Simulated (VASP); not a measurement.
The system is NaMgF3.

```
Mg Na F
1.0
     3.95084    0.00000    0.00000
     0.00000    3.95084    0.00000
     0.00000    0.00000    3.95084
Mg Na F
1 1 3
Direct
  0.50000 0.50000 0.50000
  0.00000 0.00000 0.00000
  0.00000 0.50000 0.50000
  0.50000 0.00000 0.50000
  0.50000 0.50000 0.00000
```

The cell comes from a database or a generator and needn't be the stable form of this composition.

```yaml
Program: VASP 6.6.1
Task: relaxation of cell and atoms
Functional: LDA
Potentials_or_basis: VASP PAW LDA potentials, release 64 (Mg, Na_pv, F)
Cutoff: 600 eV
k_mesh: 6 × 6 × 6
Occupations: gaussian, width 0.02 eV
Spin: no spin polarisation
```

At the start: pressure -7.5 GPa; volume 12.33 Å³/atom.

Task: Where does the relaxation end?

Result: Over 3 steps the energy falls by 33.2 meV/atom and the volume is 11.07 Å³/atom (-10.2 %); space group Pm-3m (No. 221, to 0.05 Å).

The path:
```
step  energy change (eV)  largest force (eV/Å)  pressure (GPa)  volume (Å³)
   1              0.0000                0.0000           -7.54        61.67
   2             -0.1574                0.0000           -2.01        56.63
   3             -0.1658                0.0000            0.00        55.35
```

Final structure:
```
Mg Na F
1.0
     3.81110    0.00000    0.00000
     0.00000    3.81110    0.00000
     0.00000    0.00000    3.81110
Mg Na F
1 1 3
Cartesian
  1.9056 1.9056 1.9056
  0.0000 0.0000 0.0000
  0.0000 1.9056 1.9056
  1.9056 0.0000 1.9056
  1.9056 1.9056 0.0000
```

Time and hardware: the LDA cell relaxation behind this (5 atoms in its input) took 31 s of wall time on 2 MPI ranks of AMD EPYC 7R13 (Zen 3). Launch command: `mpirun -np 2 vasp_std > vasp.out`. The host was shared, so the time is rough.
